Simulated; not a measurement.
Structure: a 5-atom cell of BaScO2F (P4/mmm) from a materials database, at its r2SCAN minimum. Space group P4/mmm (No. 123), tetragonal; a = 4.164 Å, c = 4.161 Å in the conventional setting, 14.43 Å³ an atom. Around Ba lie 8 O at 2.94 Å and 4 F at 2.94 Å; around Sc lie 2 F at 2.08 Å and 4 O at 2.08 Å; around O lie 2 Sc at 2.08 Å and 4 Ba at 2.94 Å; around F lie 2 Sc at 2.08 Å and 4 Ba at 2.94 Å.

3 runs of a plane-wave code on this cell differ in the functional (and in the settings that go with it). Levels are in eV from each run's valence top; v1 is the last filled band, c1 the first empty one.

Run A, mean stress -6.5 GPa (compression positive):

| point | v4 | v3 | v2 | v1 | c1 | c2 |
| --- | --- | --- | --- | --- | --- | --- |
| Γ | -1.18 | -1.12 | -0.35 | -0.35 | 3.01 | 3.01 |
| X | -1.77 | -1.76 | -1.56 | -1.10 | 3.33 | 4.81 |
| M | -2.93 | -2.47 | -2.47 | -0.06 | 4.44 | 4.90 |

Run B, mean stress -0.3 GPa (compression positive):

| point | v4 | v3 | v2 | v1 | c1 | c2 |
| --- | --- | --- | --- | --- | --- | --- |
| Γ | -1.17 | -1.14 | -0.41 | -0.41 | 5.49 | 5.49 |
| X | -1.83 | -1.77 | -1.63 | -1.29 | 5.89 | 7.06 |
| M | -3.19 | -2.51 | -2.51 | -0.07 | 6.85 | 7.58 |

Run C, mean stress 0.0 GPa (compression positive):

| point | v4 | v3 | v2 | v1 | c1 | c2 |
| --- | --- | --- | --- | --- | --- | --- |
| Γ | -1.19 | -1.13 | -0.37 | -0.37 | 3.62 | 3.62 |
| X | -1.75 | -1.73 | -1.53 | -1.14 | 3.93 | 5.42 |
| M | -2.98 | -2.41 | -2.41 | -0.06 | 5.07 | 5.45 |

Task: Match the runs to LDA, r2SCAN, DDH-PBE0.

Result: A is LDA, B is DDH-PBE0, C is r2SCAN. In order of the gap: LDA 3.01, r2SCAN 3.62, DDH-PBE0 5.49 eV.

Calculated for a static, non-magnetic cell.

The runs are scalar-relativistic, without spin-orbit coupling.

The program warns that its thresholds are loose for a hybrid's stress.

The meshes of the hybrids are coarse, so their gaps aren't converged to the digits shown.

Run times: 7 timed runs behind this (inputs of 5 atoms) took 1.8 to 54 s of wall time each (median 7.5 s), on 4 threads of Arm Neoverse V1. Among them: LDA single point, 1.8 s; PBE band structure, 2.4 s; r2SCAN single point, 3.8 s; PBE relaxation, 7.5 s; r2SCAN relaxation, 13 s. Launch command: `dft run input.yaml --threads 4 --pin off --max-ram 5529MiB --backend cpu --events-out ev --progress --plain --runs-dir out`. The times give a sense of scale, and aren't a controlled comparison. The hosts were shared, so the times are rough. The program was a development build.
